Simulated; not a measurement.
A (011) slab of CuO (C2/c (No. 15)), 8 planes, outer planes CuO (top) and CuO (bottom), with 32 atoms (Cu16O16) in a surface cell of A = 26.772 Å², as cut from the bulk:

```
CELL_PARAMETERS angstrom
4.10114 0.00000 0.00000
0.00095 6.52786 0.00000
0.00000 0.00000 26.15194
ATOMIC_POSITIONS crystal
Cu 0.25007 0.70635 0.28679
Cu 0.25007 0.20635 0.28679
O 0.00007 0.95637 0.28679
O 0.50007 0.45634 0.28680
Cu 0.75011 0.51059 0.34771
Cu 0.75011 0.01059 0.34771
O 0.50011 0.76060 0.34770
O 0.00011 0.26057 0.34771
Cu 0.25016 0.31482 0.40862
Cu 0.25016 0.81482 0.40862
O 0.00016 0.56484 0.40862
O 0.50016 0.06481 0.40863
Cu 0.75020 0.11906 0.46954
Cu 0.75020 0.61906 0.46954
O 0.50020 0.36907 0.46954
O 0.00020 0.86904 0.46955
Cu 0.25025 0.92329 0.53046
Cu 0.25025 0.42329 0.53046
O 0.00025 0.17331 0.53045
O 0.50025 0.67328 0.53046
Cu 0.75030 0.72753 0.59138
Cu 0.75030 0.22753 0.59138
O 0.50030 0.97755 0.59137
O 0.00030 0.47751 0.59138
Cu 0.25034 0.53176 0.65229
Cu 0.25034 0.03176 0.65229
O 0.00034 0.78178 0.65229
O 0.50034 0.28175 0.65230
Cu 0.75039 0.33600 0.71321
Cu 0.75039 0.83600 0.71321
O 0.50039 0.58602 0.71320
O 0.00039 0.08598 0.71321
```

Theory: DFT PBEsol, scalar-relativistic, plane waves, PAW. Settings: cutoff 420 eV, Γ-centred mesh 9×6×1 on the computed 32-atom cell, Gaussian smearing of 0.10 eV; no spin polarisation. The cell repeats along c with a dipole correction in the vacuum.

Against the same 32 atoms in the bulk, the slab as cut lies 4.174 eV higher and the relaxed slab 3.478 eV higher.

Problem. Work out the surface energy before and after relaxation.

Solution. The slab has two faces, so γ = (E_slab − N·E_bulk)/(2A), the mean of both. As cut: 4.174/(2 × 26.772) = 0.0780 eV/Å², and 1 eV/Å² = 16.02 J/m², so γ = 1.25 J/m². Relaxed: 3.478/(2 × 26.772) = 0.0650 eV/Å² = 1.04 J/m². Relaxation recovers 17 % of the cost of cutting.

Problem. What is the ideal work of this cut, per area?

Solution. Griffith's ideal work is 2γ: 2.50 J/m² if the new faces stay rigid, 2.08 J/m² if they relax. One thickness was run, 8 planes, so γ can still shift with it.

Spin polarisation was left out, and a magnetic state may lie lower.

Cutting this surface is moderately costly because every plane is stoichiometric, so no net dipole builds up from charged layers, and the cut severs only one Cu–O bond per surface atom. Copper and oxygen both drop from four neighbours to three. Relaxation recovers 17 % of the cost, probably through strengthening of the remaining Cu–O bonds and small shifts of the outer atoms, so the broken bonds still account for most of the surface energy.

The underlying crystal is less realistic. The 4.10114 Å edge, which is the bulk a axis, is much shorter than in real tenorite, and the coordinates describe a nearly tetragonal, PtS-like network instead of the clearly monoclinic one. The likely cause is the missing local moment on d⁹ Cu²⁺, whose hole in the Cu–O antibonding states is then spread out rather than localised. The energies therefore describe cleavage of this idealised network, and they don't establish how readily antiferromagnetic tenorite cleaves along the same plane.

Wall time of the runs, where recorded: PBEsol single point (2 runs, 4 to 32 atoms), 27 s to 4.8 min each; PBEsol relaxation (32 atoms), 25 min. They ran on 4 threads of Intel Xeon at 2.5 GHz (Skylake/Cascade Lake). Launch command: `dft run input.yaml --threads 4 --pin off --max-ram 10240MiB --backend cpu --events-out ev --progress --plain --runs-dir out`. Each time covers all that its run computed. The hosts were shared, so the times are rough. The program was a development build.
